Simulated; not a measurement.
**How fast does H move in AlAs?**

Level of theory: DFT PBE, scalar-relativistic, plane waves, PAW. Run with 420 eV cutoff, 2×3×3 k-mesh, shifted by half a step, Gaussian smearing of 0.02 eV, no spin polarisation.

Host crystal, relaxed:

```cif
data_structure
_symmetry_space_group_name_H-M 'P 1'
_symmetry_Int_Tables_number 1
_cell_length_a 4.0417
_cell_length_b 4.0417
_cell_length_c 6.6412
_cell_angle_alpha 90.000
_cell_angle_beta 90.000
_cell_angle_gamma 120.000
_cell_volume 93.95
loop_
_atom_site_label
_atom_site_type_symbol
_atom_site_fract_x
_atom_site_fract_y
_atom_site_fract_z
_atom_site_occupancy
Al1 Al 0.33333 0.66667 0.00070 1
Al2 Al 0.66667 0.33333 0.50070 1
As1 As 0.33333 0.66667 0.37530 1
As2 As 0.66667 0.33333 0.87530 1
```

In a supercell of 12 host sites with charge +1, interstitial H hops to an equivalent place, moving 1.90 Å. Climbing-image nudged elastic band at fixed cell; the order of the saddle wasn't checked, and the small cell leaves errors of about a tenth of an eV. Zero-point motion and tunnelling, which matter for H, are left out.

| image | path (Å) | E − E(0) (eV) |
| --- | --- | --- |
| 0 | 0.00 | 0.000 |
| 1 | 0.69 | 0.065 |
| 2 | 1.39 | 0.408 |
| 3 | 2.08 | 0.065 |
| 4 | 2.78 | 0.000 |

**Question.** What are the barriers forward and back, and what attempt frequency does the shape suggest?

**Answer.** Forward 0.41 eV, back 0.41 eV, the ends being level. For a sinusoidal profile E_b sin²(πx/l), with the H atom alone moving, ν = (1/l)√(E_b/2m) = 2.3×10¹³ s⁻¹, within an order of magnitude of the customary 10¹³ s⁻¹; a true prefactor needs the vibrations at the minimum and at the saddle.

**Question.** With ν = 10¹³ s⁻¹, give the forward jump rate along this one path, the wait 1/k for that jump, the diffusivity D ≈ l²k and the distance √(Dt) covered in an hour at 300, 600 and 1000 K, taking the host as solid throughout.

**Answer.** k = ν exp(−E_b/k_BT):
| T (K) | k (1/s) | wait (s) | D (cm²/s) | √(Dt) in 1 h (nm) |
| --- | --- | --- | --- | --- |
| 300 | 1.4×10⁶ | 7.2×10⁻⁷ | 5.0×10⁻¹⁰ | 1.3×10⁴ |
| 600 | 3.7×10⁹ | 2.7×10⁻¹⁰ | 1.3×10⁻⁶ | 7.0×10⁵ |
| 1000 | 8.8×10¹⁰ | 1.1×10⁻¹¹ | 3.2×10⁻⁵ | 3.4×10⁶ |

D = l²k holds for six equivalent jumps in three dimensions (z l²k/6) and is a scale otherwise. Long-range transport needs a connected net of such jumps, and traps slow it. D is that of an interstitial already there. An error of 0.1 eV in the barrier changes k by a factor of 48 at 300 K and 3.2 at 1000 K.

Cost: 1 run of about 6.8 core-minutes, on Intel Xeon Processor @ 2.70GHz (shared hosts).